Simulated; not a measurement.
Crystal: LaAg.

```xyz
2
Lattice="3.7600 0.0000 0.0000 0.0000 3.7600 0.0000 0.0000 0.0000 3.7600" Properties=species:S:1:pos:R:3 pbc="T T T"
La    1.8800    1.8800    1.8800
Ag    0.0000    0.0000    0.0000
```

```yaml
Program: an electronic-structure code
Task: relaxation of cell and atoms
Functional: BLYP
Potentials_or_basis: built-in PAW
Cutoff: "420 eV (not typed: the program's choice for these potentials)"
k_mesh: 7 × 7 × 7
Occupations: fermi-dirac, width 0.05 eV
Spin: no spin polarisation
```

At the start: volume 26.58 Å³/atom.

Task: How do energy, volume and symmetry change on relaxing?

Result: It ends after 5 steps and the volume is 29.90 Å³/atom (+12.5 %); space group Pm-3m (No. 221, to 0.05 Å).

Step by step:
| step | energy change (eV) | largest force (eV/Å) | volume (Å³) |
| --- | --- | --- | --- |
| 1 | 0.0000 | 0.0000 | 53.16 |
| 2 | -0.1213 | 0.0000 | 61.32 |
| 3 | -0.1265 | 0.0000 | 60.05 |
| 4 | -0.1267 | 0.0000 | 59.81 |
| 5 | -0.1275 | 0.0000 | 59.81 |

Final structure:
```
La Ag
1.0
     3.91064    0.00000    0.00000
     0.00000    3.91064    0.00000
     0.00000    0.00000    3.91064
La Ag
1 1
Direct
  0.50000 0.50000 0.50000
  0.00000 0.00000 0.00000
```

Caveat: the plane-wave basis is chosen anew once the cell has moved, so the energies of steps on either side of that aren't comparable; the PAW data sets come from PBE, with cores solved anew for the run's functional, which leaves a small shift of forces and pressure.

Run time: the BLYP cell relaxation behind this (2 atoms in its input) needed 3.9 s on 2 threads of Arm Neoverse V2, with a peak memory of 0.34 GiB. Launch command: `dft run input.yaml --threads 2 --pin off --max-ram 5632MiB --backend cpu --events-out ev --progress --plain --runs-dir out`. The host was shared, so the time is rough. The program was a development build.
